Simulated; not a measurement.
# MnRh: further runs on the relaxed cell

One table from this session's results is given with a row withheld; the runs are named, their logs left out.

Computed with an electronic-structure code (DFT PBE, scalar-relativistic, plane waves, PAW, unless a step's input says otherwise).

**Starting point**

The structure is cubic, space group Pm-3m (No. 221). Conventional cell: a = 3.033 Å, b = 3.033 Å, c = 3.033 Å, α = 90.00°, β = 90.00°, γ = 90.00°. Mn (site symmetry m-3m) is surrounded by 8 Rh at 2.63 Å. Rh (site symmetry m-3m) is surrounded by 8 Mn at 2.63 Å.

As a file:

```
Mn Rh
1.0
     3.03262    0.00000    0.00000
     0.00000    3.03262    0.00000
     0.00000    0.00000    3.03262
Mn Rh
1 1
Cartesian
  0.0000 0.0000 0.0000
  1.5163 1.5163 1.5163
```

It is the result of an earlier relaxation at this level (volume 13.95 Å³/atom; gap on the mesh: none (metal), site moments up to 3.5 μB).

The first run:

Contents of input.yaml:

```yaml
crystal:
  lattice:
    - [3.044, 0.0, 0.0]
    - [0.0, 3.044, 0.0]
    - [0.0, 0.0, 3.044]
  atoms:
    - { symbol: Mn, position: [0.0, 0.0, 0.0], spin: 3.81 }
    - { symbol: Rh, position: [0.5, 0.5, 0.5], spin: 0.6 }
basis:
  ecutwfc: 420
kpoints:
  mp_grid: { grid: [14, 14, 14] }
hamiltonian:
  xc: pbe
scf:
  occupations: { method: gaussian, width: 0.1 }
output:
  forces: true
  stress: true
  eigenvalues: true
  populations: true
magnetization:
  spin_polarized: true
```

Started as:

```console
$ dft run input.yaml --threads 1 --pin off --max-ram 2560MiB --backend cpu --events-out ev --progress --plain --runs-dir out
```

Among the steps run: Back to the database's cell; The cell scaled to 0.97 of its volume; Volume × 1.03; The cell scaled to 0.94 of its volume; Volume × 1.06; The cell scaled to 0.91 of its volume; Point at V/V0 = 1.10; The cell scaled to 0.88 of its volume.

One of the session's tables, all rows but one given; the rest of the session is left out.

It belongs to the step «Equation of state». 

```
volume (Å³/atom)  energy above the lowest point (meV/atom)  pressure (GPa)  largest moment (μB)
          12.272                                     146.0           31.63                 3.21
          12.690                                         ?               ?                    ?
          13.108                                      32.3           13.06                 3.34
          13.527                                       7.6            6.02                 3.40
          13.945                                       0.0           -0.01                 3.46
          14.364                                       6.9           -5.08                 3.51
          14.782                                      25.8           -9.25                 3.56
          15.340                                      66.2          -13.70                 3.63
```

**Question.** Estimate the row for volume (Å³/atom) = 12.690.

Worked estimate for «energy above the lowest point (meV/atom)». A straight line through the neighbours (12.272, 146.0) and (13.108, 32.3) gives 146.0 + (32.3 − 146.0) × (12.690 − 12.272) / (13.108 − 12.272) = 89.2; a parabola fitted to 3 rows on both sides gives 78.4.

The run gave: energy above the lowest point (meV/atom): 77.0; pressure (GPa): 21.48; largest moment (μB): 3.27. In «energy above the lowest point (meV/atom)» the line misses by +12.2 and the parabola by +1.4.

Wall times with 2 atoms in the input, where recorded: PBE single point (8 runs), 11 to 13 s each on one thread of Intel Xeon Platinum 8375C (Ice Lake); PBE cell relaxation, 24 s on one thread of Intel Xeon 6975P-C (Granite Rapids). The times give a sense of scale, and aren't a controlled comparison. The hosts were shared, so the times are rough. The program was a development build.
